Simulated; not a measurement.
## Mn₃Ge (Fm-3m): electronic heat capacity from the density of states

Computed with DFT PBE, scalar-relativistic, plane waves, PAW.

Cutoff 420 eV; k points 12×12×12 on the computed 4-atom cell (Γ-centred); Gaussian smearing, width 0.10 eV; collinear spin from starting moments -0.96 -0.96 2.92 0 μB.

Relaxed cell: Fm-3m, a = 5.751 Å, b = 5.751 Å, c = 5.751 Å, α = 90.00°, β = 90.00°, γ = 90.00°, 4 atoms in the primitive cell. Whether it is the stable form of this composition wasn't checked.

The density of states at the Fermi level is 2.520 states/eV in the cell of 4 atoms (1 formula unit; both spins, tetrahedra on a 18×18×18 mesh). The run ends with a moment of 1.01 μB a cell (largest on a site 2.65 μB), and the figure is for this state; a paramagnetic sample can have a quite different one. Another magnetic order, if the compound takes it, can change N(E_F) and the shape of the cell a good deal.

Problem. What Sommerfeld coefficient does this give?

Solution. Per formula unit N(E_F) = 2.520 states/eV. γ = (π²/3) k_B² N(E_F) N_A = 2.357 mJ/(mol K²) per state/eV, so γ = 5.9 mJ/(mol K²), a mole of formula units. This is the bare band result: a measured γ of the same phase and magnetic order is as a rule larger by a factor 1 + λ from phonons and spin fluctuations. N(E_F) at one energy is sensitive to the mesh where the density of states has sharp peaks.

Only this magnetic start was tried.

Cost: 1 run of about 1.1 core-minutes, on Arm Neoverse V2 (shared hosts).